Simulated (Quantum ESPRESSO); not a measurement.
This Quantum ESPRESSO 7.5 run on BeSe needs a look.

File pw.in:

```
&CONTROL
  calculation = 'scf'
  prefix = 'pwscf'
  outdir = './tmp'
  pseudo_dir = './pseudo'
  tprnfor = .true.
  tstress = .true.
  disk_io = 'nowf'
/
&SYSTEM
  ibrav = 0
  nat = 2
  ntyp = 2
  ecutwfc = 350
  nbnd = 10
  input_dft = 'pz'
  occupations = 'smearing'
  smearing = 'fd'
  degauss = 0.00367493
/
&ELECTRONS
  conv_thr = 4d-10
  electron_maxstep = 50
  mixing_beta = 0.5
/
ATOMIC_SPECIES
Se    78.9710 Se_ONCV_PBE-1.2.upf
Be     9.0122 Be_ONCV_PBE-1.2.upf
CELL_PARAMETERS angstrom
   0.0000000000    2.5350000000    2.5350000000
   2.5350000000    0.0000000000    2.5350000000
   2.5350000000    2.5350000000    0.0000000000
ATOMIC_POSITIONS crystal
Se     0.7500000000    0.7500000000    0.7500000000
Be     0.0000000000    0.0000000000    0.0000000000
K_POINTS automatic
2 2 2 0 0 0
```

Potentials or basis: SG15 PBE 1.2.

Run with:

```sh
$ OMP_NUM_THREADS=1 pw.x -in pw.in > pw.out
```

pw.out:

```text
This program is part of the open-source Quantum ESPRESSO suite
     for quantum simulation of materials; please cite
         "P. Giannozzi et al., J. Phys.:Condens. Matter 21 395502 (2009);
         "P. Giannozzi et al., J. Phys.:Condens. Matter 29 465901 (2017);
         "P. Giannozzi et al., J. Chem. Phys. 152 154105 (2020);
     in publications or presentations arising from this work. More details at

     IMPORTANT: XC functional enforced from input :
     Exchange-correlation= PZ
                           (   1   1   0   0   0   0   0)
     Any further DFT definition will be discarded
     Please, verify this is what you really want

     Message from routine setup:
     using ibrav=0 with symmetry is DISCOURAGED, use correct ibrav instead

     G-vector sticks info
     --------------------
     sticks:   dense  smooth     PW     G-vecs:    dense   smooth      PW
[... 91 lines left out ...]
     total energy              =     -45.32299739 Ry
     estimated scf accuracy    <       0.05871482 Ry
[... 36 lines left out ...]
     iteration #  7     ecut=   350.00 Ry     beta= 0.50
     Davidson diagonalization with overlap
     ethr =  7.22E-11,  avg # of iterations =  1.3

     End of self-consistent calculation

[... 15 lines left out ...]
     the Fermi energy is     7.3064 ev

!    total energy              =     -45.32269198 Ry
     estimated scf accuracy    <          8.2E-11 Ry
     smearing contrib. (-TS)   =      -0.00000000 Ry
     internal energy E=F+TS    =     -45.32269198 Ry

     The total energy is F=E-TS. E is the sum of the following terms:
     one-electron contribution =     -14.09175694 Ry
     hartree contribution      =       5.91627688 Ry
     xc contribution           =      -8.24539441 Ry
     ewald contribution        =     -28.90181752 Ry

     convergence has been achieved in   7 iterations

     Forces acting on atoms (cartesian axes, Ry/au):

     atom    1 type  1   force =    -0.00000000   -0.00000000   -0.00000000
     atom    2 type  2   force =    -0.00000000    0.00000000    0.00000000

     Total force =     0.000000     Total SCF correction =     0.000000

     Computing stress (Cartesian axis) and pressure

          total   stress  (Ry/bohr**3)                   (kbar)     P=      121.04
   0.00082281   0.00000000   0.00000000          121.04        0.00        0.00
  -0.00000000   0.00082281   0.00000000           -0.00      121.04        0.00
   0.00000000   0.00000000   0.00082281            0.00        0.00      121.04

=------------------------------------------------------------------------------=
   JOB DONE.
=------------------------------------------------------------------------------=
```

**Question.** How did it end, and where is the flaw?

**Answer.** The calculation finished and met its thresholds. The input holds a flaw that was put in on purpose: cutoff typed in eV where Ry is read (ecut_scale = 5; k = 2 × 2 × 2). The program doesn't stop on it, so the numbers can't be trusted though the run ends normally.

Cost: the LDA single point behind this (2 atoms in its input) took 6 s of wall time on one thread of AMD EPYC 9R45 (Zen 5). The host was shared, so the time is rough.
